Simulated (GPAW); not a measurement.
The system is C.

```xyz
2
Lattice="0.0000 1.7834 1.7834 1.7834 0.0000 1.7834 1.7834 1.7834 0.0000" Properties=species:S:1:pos:R:3 pbc="T T T"
C     2.6751    2.6751    2.6751
C     1.7834    1.7834    1.7834
```

This isn't the form of C at room conditions, which is graphite.

```yaml
Program: GPAW 26.7.0
Task: relaxation of cell and atoms
Functional: PBEsol
Dispersion: D3(BJ)+ATM
Potentials_or_basis: PAW data sets generated in the run's folder for this functional
Cutoff: 800 eV
Basis: pw
k_mesh: 13 × 13 × 13
Occupations: fermi-dirac, width 0.05 eV
Spin: no spin polarisation
```

At the start: pressure -8.0 GPa; volume 5.67 Å³/atom.

Q: Where does the relaxation end?

A: Over 3 steps the energy falls by 2.1 meV/atom and the volume is 5.57 Å³/atom (-1.8 %); space group Fd-3m (No. 227, to 0.05 Å).

Step by step:
```tsv
step	energy change (eV)	largest force (eV/Å)	pressure (GPa)	volume (Å³)
1	0.0000	0.0000	-8.03	11.34
2	-0.0026	0.0000	-5.39	11.27
3	-0.0041	0.0000	0.09	11.14
```

Final structure:
```
C
1.0
     0.00000    1.77253    1.77253
     1.77253    0.00000    1.77253
     1.77253    1.77253    0.00000
C
2
Direct
  0.75000 0.75000 0.75000
  0.50000 0.50000 0.50000
```

The cell as given is a measured one (5.67 Å³/atom); PBEsol+D3(BJ)+ATM puts the equilibrium volume -1.8 % from it, thermal expansion not counted.

Caveat: the real-space grid changes only in steps as the cell moves.

Run time: the GPAW run behind this (2 atoms in its input) took 37 s on one thread of Arm Neoverse V2. The host was shared with other jobs.
